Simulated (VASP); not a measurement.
Wanted: the native input for a VASP 6.6.1 run.

```
Task                   : single point
Functional             : PBEsol
Potentials or basis    : VASP PAW PBE potentials, release 64 (Ca_sv, Hg)
Cutoff                 : 520 eV
k mesh                 : 9 × 9 × 9
Occupations            : fermi-dirac, width 0.08 eV
Spin                   : no spin polarisation
Dipole correction      : no
Further INCAR settings : ALGO = Normal; EDIFF = 1e-07; NBANDS = 18
```

The structure of CaHg lies in POSCAR:

```
CaHg
1.0
    3.7546546800      0.0000000000      0.0000000000
    0.0000000000      3.7546546800      0.0000000000
    0.0000000000      0.0000000000      3.7546546800
Ca Hg
1 1
Direct
    0.0000000000      0.0000000000      0.0000000000
    0.5000000000      0.5000000000      0.5000000000
```

The cell comes from a database or a generator and needn't be the stable form of this composition.

These files were run (other wordings do the same):

INCAR

```
SYSTEM = CaHg
ALGO = Normal ; EDIFF = 1E-7
ENCUT = 520 ; GGA = PS
ISIF = 2 ; ISMEAR = -1
LASPH = .True. ; LCHARG = .False.
LREAL = .False. ; LWAVE = .False.
NBANDS = 18 ; NELM = 100
PREC = Accurate ; SIGMA = 0.08
```

KPOINTS

```
k-points
0
Gamma
  9 9 9
  0 0 0
```

Potentials or basis: VASP PAW PBE potentials, release 64 (Ca_sv, Hg).

Run with:

```bash
$ cat potpaw_PBE.64/Ca_sv/POTCAR potpaw_PBE.64/Hg/POTCAR > POTCAR
$ mpirun -np 1 vasp_std > vasp.out
```

Results of the run:

```json
{"Pressure": "-1.0 GPa", "Band gap on the k mesh": "none (metal or under the smearing width)"}
```

Caveat: the PAW data sets were made with another functional, which shifts forces and pressure a little.

It took 33 s on 1 thread of Intel(R) Xeon(R) Platinum 8488C (Sapphire Rapids), on a shared host, peak memory 0.17 GiB.
